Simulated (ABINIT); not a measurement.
The system is PrHg.

```
CELL_PARAMETERS angstrom
3.79900 0.00000 0.00000
0.00000 3.79900 0.00000
0.00000 0.00000 3.79900
ATOMIC_POSITIONS crystal
Hg 0.00000 0.00000 0.00000
Pr 0.50000 0.50000 0.50000
```

```yaml
Program: ABINIT 10.8.3 (patched build)
Task: relaxation of cell and atoms
Functional: LDA
Potentials_or_basis: JTH PAW LDA v2.0
Cutoff: 544 eV
k_mesh: 5 × 5 × 5
Occupations: fermi-dirac, width 0.05 eV
Spin: collinear spin, ferromagnetic start
Starting_moments: "[0.0, 2.0] μB"
Hubbard_terms: Pr f U = 8 eV, J = 0.7 eV
```

At the start: pressure -4.0 GPa; volume 27.41 Å³/atom.

Question: Where does the relaxation end?

Answer: Over 5 steps the energy falls by 23.1 meV/atom and the volume is 25.67 Å³/atom (-6.4 %); space group Pm-3m (No. 221, to 0.05 Å); moment 1.94 μB per cell.

The path:
```tsv
step	energy change (eV)	largest force (eV/Å)	pressure (GPa)	volume (Å³)
1	0.0000	0.0000	-3.96	54.83
2	-0.0151	0.0000	-3.34	54.17
3	-0.0455	0.0000	0.53	50.97
4	-0.0462	0.0000	-0.05	51.38
5	-0.0462	0.0000	0.00	51.34
```

Final structure:
```
Hg Pr
1.0
     3.71674    0.00000    0.00000
     0.00000    3.71674    0.00000
     0.00000    0.00000    3.71674
Hg Pr
1 1
Direct
  0.00000 0.00000 0.00000
  0.50000 0.50000 0.50000
```

Caveat: the magnetic or orbital state may not be the lowest.

Run time: the LDA+U cell relaxation behind this (2 atoms in its input) took 2.5 min of wall time on one thread of Intel Xeon 6975P-C (Granite Rapids). Launch command: `abinit run.abi > log 2>&1`. The host was shared, so the time is rough.
